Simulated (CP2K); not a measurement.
Runs of CP2K 2026.2 on SiC (Moissanite 3C). The structure is cubic, space group F-43m (No. 216). The conventional cell has a = 4.358 Å, b = 4.358 Å, c = 4.358 Å, α = 90.00°, β = 90.00°, γ = 90.00°. Si (site symmetry -43m) is surrounded by 4 C at 1.89 Å. Around C (site symmetry -43m) lie 4 Si at 1.89 Å. 

```tsv
task	level	cell	hirshfeld SHAPE_FUNCTION	VORONOI_RADII	points a segment of the path (NPOINTS)	bands added on the path	gap on the mesh (eV)	pressure (GPa)	largest force (eV/Å)
atomic charges	PBE	strain_c = -0.02	DENSITY	UNITY	-	-	1.45	7.4	0.23
band structure	RPBE	as given	-	-	10	2	1.60	3.1	-
atomic charges	PBE	strain_c = 0	DENSITY	UNITY	-	-	1.55	2.7	-
atomic charges	PBE	strain_c = 0.06	DENSITY	UNITY	-	-	1.43	(b)	0.20
atomic charges	PBE	strain_c = 0.02	DENSITY	UNITY	-	-	1.53	(a)	0.14
```

Alike in all rows: potentials or basis POTENTIAL_UZH Si GTH-PBE-q4, C GTH-PBE-q4; TZVP-MOLOPT-PBE-GTH basis; no spin polarisation; k mesh 10 × 10 × 10; smearing fermi-dirac 0.05 eV.

**Question.** Fill in the values left out.

**Answer.** (a) -1.4; (b) -8.0.

Caveats: the basis of atomic orbitals isn't converged, which shifts pressures, moduli and gaps; the potentials were made for another functional, which shifts forces and pressure (some runs).

A k mesh can miss the band edges.

Cost: 5 timed runs behind this (inputs of 2 atoms) needed 49 to 69 s of wall time each (median 63 s), on one thread of Arm Neoverse V1 or Arm Neoverse V2. For example: RPBE band structure, 49 s. Launch command of the longest: `OMP_NUM_THREADS=1 cp2k.psmp -i sic_charges.inp -o sic_charges.out`. The hosts were shared, so the times are rough.
